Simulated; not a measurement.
# CaF2 with a Ca vacancy: a ladder of calculations

Cell of run 1: a supercell of CaF2 (fluorite type, Fm-3m) built from a refined structure from the COD, with all atoms left at the host's positions.

```
Ca F
1.0
     0.00000    5.46200    5.46200
     5.46200    0.00000    5.46200
     5.46200    5.46200    0.00000
Ca F
7 16
Direct
  0.00000 0.00000 0.50000
  0.00000 0.50000 0.00000
  0.00000 0.50000 0.50000
  0.50000 0.00000 0.00000
  0.50000 0.00000 0.50000
  0.50000 0.50000 0.00000
  0.50000 0.50000 0.50000
  0.12500 0.12500 0.12500
  0.12500 0.12500 0.62500
  0.12500 0.62500 0.12500
  0.12500 0.62500 0.62500
  0.62500 0.12500 0.12500
  0.62500 0.12500 0.62500
  0.62500 0.62500 0.12500
  0.62500 0.62500 0.62500
  0.37500 0.37500 0.37500
  0.37500 0.37500 0.87500
  0.37500 0.87500 0.37500
  0.37500 0.87500 0.87500
  0.87500 0.37500 0.37500
  0.87500 0.37500 0.87500
  0.87500 0.87500 0.37500
  0.87500 0.87500 0.87500
```

Atom numbers follow the list; atoms alike are taken as one site, whose name carries the number of the first.

Relaxed positions (PBE, cell held):

```
CELL_PARAMETERS angstrom
0.00000 5.46200 5.46200
5.46200 0.00000 5.46200
5.46200 5.46200 0.00000
ATOMIC_POSITIONS crystal
Ca 0.00000 0.00000 0.50000
Ca 0.00000 0.50000 0.00000
Ca 0.00000 0.50000 0.50000
Ca 0.50000 0.00000 0.00000
Ca 0.50000 0.00000 0.50000
Ca 0.50000 0.50000 0.00000
Ca 0.50000 0.50000 0.50000
F 0.13192 0.13192 0.13192
F 0.13192 0.13192 0.60423
F 0.13192 0.60423 0.13192
F 0.12832 0.62389 0.62389
F 0.60423 0.13192 0.13192
F 0.62389 0.12832 0.62389
F 0.62389 0.62389 0.12832
F 0.62389 0.62389 0.62389
F 0.37611 0.37611 0.37611
F 0.37611 0.37611 0.87168
F 0.37611 0.87168 0.37611
F 0.39577 0.86808 0.86808
F 0.87168 0.37611 0.37611
F 0.86808 0.39577 0.86808
F 0.86808 0.86808 0.39577
F 0.86808 0.86808 0.86808
```

All runs are DFT with the program (plane waves and PAW, scalar-relativistic unless spin–orbit coupling is named, Γ-centred meshes, Fermi–Dirac smearing where given) in this cell. Start moments of run 1 as typed (μB): 0 0 0 0 0 0 0 0.5 0.5 0.5 0 0.5 0 0 0 0 0 0 0.5 0 0.5 0.5 0.5 by atom.

Run 1: PBE, parallel start moments, atoms at the host's positions; 420 eV, 3×3×3 k-points, smearing 0.01 eV.
Run 2: PBE, parallel start moments, atoms relaxed; 420 eV, 3×3×3 k-points, smearing 0.01 eV.
Run 3: r2SCAN, parallel start moments, at the relaxed atoms; 500 eV, 3×3×3 k-points, smearing 0.01 eV.

(1) What does each run give, and what moves the gradients most?

Results:

(1) 

```json
{"run": "1", "Ca1 V_zz (η)": "-0.47 (0.23)", "F8 V_zz (η)": "7.45 (0.00)", "F11 V_zz (η)": "0.77 (0.00)", "absolute moment (μB)": "2.1"}
{"run": "2", "Ca1 V_zz (η)": "0.90 (0.11)", "F8 V_zz (η)": "6.28 (0.00)", "F11 V_zz (η)": "1.22 (0.00)", "absolute moment (μB)": "2.1"}
{"run": "3", "Ca1 V_zz (η)": "0.85 (0.10)", "F8 V_zz (η)": "7.88 (0.00)", "F11 V_zz (η)": "1.40 (0.00)", "absolute moment (μB)": "2.2"}
```

V_zz in 10²¹ V/m²; 3 of the 4 sets of like atoms are followed. Against run 1, the gradient tensors on these sites move by at most 1.17 in run 2 (F8), 0.76 in run 3 (Ca1). Taken one at a time, the functional (r2SCAN with its higher cutoff) moves the tensors on these sites by up to 1.60 (largest principal value of the change, on F8), the positions of the atoms (as given or relaxed) by 1.17 (F8). Without a gap such differences can lie within the error of the k-mesh, so this order isn't firm. On some sites the largest principal value moves to another axis from run to run, and the sign of V_zz can flip with it.

The defect repeats with the cell of 23 atoms, so it feels its images: sites between two images don't show the values beside a lone defect, and zeros or small values of η there can come from the images' arrangement. The relaxation keeps the symmetry of the vacancy's site, so distortions that break it, Jahn–Teller ones too, aren't explored. In run 3 the program didn't check the stability of the electronic state in full, so a lower one may lie near. In run 1 the atoms aren't at the calculated equilibrium (largest force 0.45 eV/Å). In runs 1, 2, 3 the defect cell has no gap above 0.1 eV, so the values hang on the smearing and the k-mesh.

Timing: 3 timed runs behind this (inputs of 23 atoms) took 24 to 55 s of wall time each, on one thread of Intel Xeon 6975P-C (Granite Rapids). Launch command: `dft run input.yaml --threads 1 --pin off --max-ram 3072MiB --backend cpu --events-out ev --progress --plain --runs-dir out`. The machines were shared with other jobs. The program was a development build.
